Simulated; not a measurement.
**Sensitivity of the gradients in ThF4 to the input**

Cell: a COD entry, atoms as given.

Space group C2/c (No. 15); a = 13.0490, b = 11.1200, c = 8.5380 Å, β = 126.31°.

| site | Wyckoff | site symmetry | x | y | z |
| --- | --- | --- | --- | --- | --- |
| Th1 | 4e | 2 | 0.5000 | 0.2869 | 0.7500 |
| Th3 | 8f | 1 | 0.7041 | 0.9282 | 0.8309 |
| F7 | 4c | -1 | 0.2500 | 0.7500 | 0.5000 |
| F9 | 8f | 1 | 0.6274 | 0.3460 | 0.6579 |
| F13 | 8f | 1 | 0.8799 | 0.9482 | 0.5442 |
| F17 | 4e | 2 | 0.5000 | 0.8996 | 0.7500 |
| F19 | 8f | 1 | 0.6172 | 0.1196 | 0.7800 |
| F23 | 8f | 1 | 0.3910 | 0.2052 | 0.4334 |
| F27 | 8f | 1 | 0.7104 | 0.0279 | 0.6018 |

One atom of each set is listed; the run and its k-mesh use a cell of 30 atoms with edges of 8.57, 8.57, 8.54 Å.

Reference run. The numbers come from a DFT calculation (PBE, plane waves and PAW, scalar-relativistic, 420 eV cutoff, Γ-centred 3×3×4 k-points, Fermi–Dirac smearing 0.02 eV).

Task: The input is changed as follows: `crystal.symmetry`: not typed → {detect: false}. What happens to V_zz (10²¹ V/m²) and η?

Result: 

```tsv
site	V_zz reference	η reference	V_zz changed	η changed
Th1	34.9	0.14	34.9	0.14
Th3	35.1	0.58	35.1	0.58
F7	5.23	0.50	5.23	0.50
F9	5.56	0.26	5.56	0.26
F13	5.66	0.26	5.66	0.26
F17	5.66	0.06	5.66	0.06
F19	6.06	0.40	6.06	0.40
F23	5.82	0.15	5.82	0.15
F27	5.72	0.36	5.72	0.36
```

All printed values agree. Without symmetry the run does more work for the same result. SCF iterations: 8 and 8.

On the reference run: Spin–orbit coupling is left out, which shifts gradients on Th by tens of per cent.

Timing: of two timed runs behind this (inputs of 30 atoms), the shorter needed 55 s of wall time and the longer 1.8 min, on one thread of Intel Xeon 6975P-C (Granite Rapids). Launch command: `dft run input.yaml --threads 1 --pin off --max-ram 3072MiB --backend cpu --events-out ev --progress --plain --runs-dir out`. The hosts were shared, and the program was a development build.
